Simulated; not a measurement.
# Al3Cu: the cost of one run

Computed with an electronic-structure code (DFT PBEsol, scalar-relativistic, plane waves, PAW, unless a step's input says otherwise).

3 further runs of the same task are left out: 3 set aside as unsound or not needed. Runs told in other sessions of the task aren't counted.

**1. Starting point**

Symmetry: Pm-3m, No. 221, cubic system. Conventional cell: a = 3.892 Å, b = 3.892 Å, c = 3.892 Å, α = 90.00°, β = 90.00°, γ = 90.00°. Around Al (site symmetry 4/mmm) lie 8 Al at 2.75 Å and 4 Cu at 2.75 Å. Cu (site symmetry m-3m) has 12 Al at 2.75 Å in its first shell of neighbours.

As a file:

```xyz
12
Lattice="0.0000 -3.8924 0.0000 0.0000 0.0000 -3.8924 11.6771 0.0000 0.0000" Properties=species:S:1:pos:R:3 pbc="T T T"
Al    3.8924   -1.9462   -1.9462
Al    7.7847   -1.9462   -1.9462
Al    0.0000   -1.9462   -1.9462
Al    1.9462   -3.8924   -1.9462
Al    5.8385   -3.8924   -1.9462
Al    9.7309   -3.8924   -1.9462
Al    1.9462   -1.9462   -3.8924
Al    5.8385   -1.9462   -3.8924
Al    9.7309   -1.9462   -3.8924
Cu    0.0000    0.0000    0.0000
Cu    3.8924    0.0000    0.0000
Cu    7.7847    0.0000    0.0000
```

It goes back to an entry of the Materials Project, which need not be the stable form.

It is built from the cell relaxed beforehand with the same method (14.74 Å³/atom).

**2. Zero of energy**

The cell is repeated 3 times, 12 atoms in all. The reference gives a free energy of -24487.6631 eV, pressure -0.01 GPa, largest force 0.000 eV/Å and gap on the mesh none (metal). It was computed beforehand with the settings of the runs below.

**3. Setting up sliding across a plane**

The cut lies on the cell's a–b face, a (1 0 0) plane of area 15.15 Å², between layers 1.95 Å apart (Al, Cu below, Al above); the cell is 11.7 Å thick. Vector c is tilted by f times 1·a + 0·b (length 3.892 Å) with the atoms' Cartesian places fixed: one unrelaxed fault per cell.

**4. f = 0.200**

File input.yaml:

```yaml
crystal:
  lattice:
    - [0.0, -3.892353776, 0.0]
    - [0.0, 0.0, -3.892353776]
    - [11.677061328, -0.7784707552, 0.0]
  atoms:
    - { symbol: Al, position: [0.4500033333, 0.5, 0.2499833333] }
    - { symbol: Al, position: [0.3833366667, 0.5, 0.5833166667] }
    - { symbol: Al, position: [0.31667, 0.5, 0.91665] }
    - { symbol: Al, position: [0.9833366667, 0.5, 0.0833166667] }
    - { symbol: Al, position: [0.91667, 0.5, 0.41665] }
    - { symbol: Al, position: [0.8500033333, 0.5, 0.7499833333] }
    - { symbol: Al, position: [0.4833366667, 1.0, 0.0833166667] }
    - { symbol: Al, position: [0.41667, 1.0, 0.41665] }
    - { symbol: Al, position: [0.3500033333, 1.0, 0.7499833333] }
    - { symbol: Cu, position: [-0.18333, 0.0, 0.91665] }
    - { symbol: Cu, position: [-0.0499966667, 0.0, 0.2499833333] }
    - { symbol: Cu, position: [-0.1166633333, 0.0, 0.5833166667] }
basis:
  ecutwfc: 420
kpoints:
  mp_grid: { grid: [12, 12, 4] }
hamiltonian:
  xc: pbesol
scf:
  occupations: { method: gaussian, width: 0.15 }
output:
  forces: true
  stress: true
  eigenvalues: true
```

On the command line:

```
$ dft run input.yaml --threads 2 --pin off --max-ram 5120MiB --backend cpu --events-out ev --progress --plain --runs-dir out
```

**Question.** How long does this run take on 2 threads of Arm Neoverse V2, shared host, and how much memory does it need?

About 83 s, with a peak of 1.3 GiB.
